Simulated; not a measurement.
ScPt: strain energy, fitted

ScPt, Pm-3m, a = 3.260 Å. The structure is a COD entry; whether it is the stable form wasn't checked. The program: PBEsol, PAW, 420 eV, Γ-centred 16×16×16 mesh on 2 atoms, Gaussian smearing 0.10 eV; no spin polarisation. Series: biaxial strain in the a-b plane, c and atoms relaxed; x is the strain in per cent. y is the free energy over the unstrained cell, V0 = 17.327 Å³/atom.

| x (%) | y (meV/atom) |
| --- | --- |
| -3.0 | ? |
| -2.0 | 6.70 |
| -1.0 | 1.48 |
| 0.0 | 0.00 |
| 1.0 | 2.08 |
| 2.0 | 7.50 |
| 3.0 | 13.66 |

Problem. Fit y = c2 x² + c3 x³ to the other rows, turn c2 into a modulus, and predict the missing energy.

Solution. Least squares on the rows shown. y = 1.6642 x² − 0.033285 x³. In eV per unit strain² c2 is 16.64; M is the biaxial modulus (E = M V0 ε²): 16.64 × 160.2 / (17.327) = 154 GPa. The unstrained cell keeps some stress along the strain, worth a slope of 0.39 meV/atom per %, which the form leaves out. With a term in x⁴ added, the coefficient of x² becomes 2.058, 24 % more, which shows how far this figure hangs on the form. At x = -3.0 the fit asked for gives 15.88 meV/atom. The run gave 15.69 meV/atom, so the fit is 0.19 meV/atom too high, within the rms miss on the fitted rows (0.58 meV/atom).

Spin–orbit coupling is left out, which can shift energies with elements as heavy as these.

Wall times with 2 atoms in the input, where recorded: PBEsol single point, 5.2 s on one thread of Arm Neoverse V1; PBEsol cell relaxation (6 runs), 57 to 98 s each on one thread of Intel Xeon Platinum 8259CL (Skylake/Cascade Lake). Each time covers all that its run computed. The hosts were shared, so the times are rough. The program was a development build.
